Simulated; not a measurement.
YSb:

```
Sb Y
1.0
     0.00000    3.09500    3.09500
     3.09500    0.00000    3.09500
     3.09500    3.09500    0.00000
Sb Y
1 1
Direct
  0.00000 0.00000 0.00000
  0.50000 0.50000 0.50000
```

```yaml
Program: an electronic-structure code
Task: relaxation of cell and atoms
Functional: PBE
Dispersion: D4
Potentials_or_basis: all-electron LAPW, scalar-relativistic
Basis_error_allowed: 0.001 eV/atom
k_mesh: 8 × 8 × 8
Occupations: fermi-dirac, width 0.05 eV
Spin: no spin polarisation
```

At the start: volume 29.65 Å³/atom.

How do energy, volume and symmetry change on relaxing?

Over 5 steps the energy falls by 4.1 meV/atom and the volume is 28.86 Å³/atom (-2.6 %); space group Fm-3m (No. 225, to 0.05 Å).

The path:
```csv
step,energy change (eV),largest force (eV/Å),volume (Å³)
1,0.0000,0.0000,59.29
2,-0.0031,0.0000,56.53
3,-0.0083,0.0000,57.77
4,-0.0083,0.0000,57.73
5,-0.0083,0.0000,57.73
```

Final structure:
```
CELL_PARAMETERS angstrom
0.00000 3.06747 3.06747
3.06747 0.00000 3.06747
3.06747 3.06747 0.00000
ATOMIC_POSITIONS crystal
Sb 0.00000 0.00000 0.00000
Y 0.50000 0.50000 0.50000
```

Time and hardware: the PBE+D4 cell relaxation behind this (2 atoms in its input) took 28 s of wall time on one thread of Arm Neoverse V1, with a peak memory of 0.31 GiB. The host was shared, and the program was a development build.
